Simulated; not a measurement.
## How much do the gradients of Ga₂S₃ depend on the method?

Cell: a structure deposited in the COD, its atoms then relaxed with PBE in this cell.

Space group Cc (No. 9); a = 11.1070, b = 6.3950, c = 7.0210 Å, β = 121.17°.

```
site  Wyckoff  site symmetry       x       y       z
 Ga1       4a              1  0.5415  0.9028  0.1242
 Ga3       4a              1  0.2001  0.9322  0.1158
  S5       4a              1  0.4923  0.5843  0.9804
  S7       4a              1  0.3385  0.9012  0.5026
  S9       4a              1  0.6770  0.0818  0.0098
```

One atom of each set is listed; the run and its k-mesh use a cell of 10 atoms with edges of 6.41, 6.41, 7.02 Å.

First run. The numbers come from a DFT calculation (PBE, plane waves and PAW, scalar-relativistic, 420 eV cutoff, Γ-centred 8×8×7 k-points, Fermi–Dirac smearing 0.02 eV).

```csv
site,V_zz (10²¹ V/m²),η
Ga1,-5.40,0.33
Ga3,-5.67,0.18
S5,-15.42,0.49
S7,-9.37,0.11
S9,-9.57,0.04
```

Second run. The same atoms and settings, except that the functional is LDA.

Problem. What does the second run give?

Solution. 

```csv
site,V_zz,η,change of V_zz
Ga1,-5.34,0.34,+0.06
Ga3,-5.58,0.18,+0.09
S5,-15.41,0.48,+0.01
S7,-9.33,0.11,+0.04
S9,-9.53,0.05,+0.04
```

The largest change of V_zz is on Ga3, from -5.67 to -5.58. In per cent, |V_zz| changes by -1 on Ga, 0 on S (all sites that start above 0.5).

For the second run: The largest force is 0.3 eV/Å, so the atoms aren't at the calculated equilibrium and relaxing them would move these values.

Of two timed runs behind this (inputs of 10 atoms), the shorter took 49 s of wall time and the longer 95 s, on 4 threads of Intel Xeon Platinum 8488C (Sapphire Rapids). Launch command: `dft run input.yaml --threads 4 --pin off --max-ram 8192MiB --backend cpu --events-out ev --progress --plain --runs-dir out`. The hosts were shared, so the times are rough. The program was a development build.
